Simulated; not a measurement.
InAg3: the effect of functional

InAg3:

```
In Ag
1.0
     1.55190   -2.59615    0.00000
     1.55190    2.59615    0.00000
     0.00000    0.00000    9.85995
In Ag
1 3
Direct
  0.00000 0.00000 0.00000
  0.50000 0.50000 0.25713
  0.00000 0.00000 0.50000
  0.50000 0.50000 0.74287
```

The cell comes from a database or a generator and needn't be the stable form of this composition.

Alike in all runs:

| Property | Result |
| --- | --- |
| Program | unnamed code |
| Task | band structure |
| Potentials or basis | all-electron LAPW, scalar-relativistic |
| Cutoff | 229 eV |
| Basis error allowed | 0.002 eV/atom |
| k mesh | 10 × 10 × 3 |
| Occupations | fermi-dirac, width 0.05 eV |
| Spin | no spin polarisation |

Task: One run gave: pressure -5.7 GPa; largest force 0.10 eV/Å. Which functional did it use?
A. PBEsol
B. r2SCAN
C. LDA

Result: A.

```csv
functional,pressure (GPa),largest force (eV/Å)
PBEsol,-5.7,0.10
LDA,-9.1,0.16
r2SCAN,-2.9,0.10
```

Not every run made on this cell is shown here.

Wall-clock times with 4 atoms in the input: LDA band structure, 50 s; PBEsol band structure, 56 s; r2SCAN band structure, 61 s. They ran on 2 threads of AMD EPYC 7R43 (Zen 3). This isn't a like-for-like benchmark. The hosts were shared with other jobs. The program was a development build.
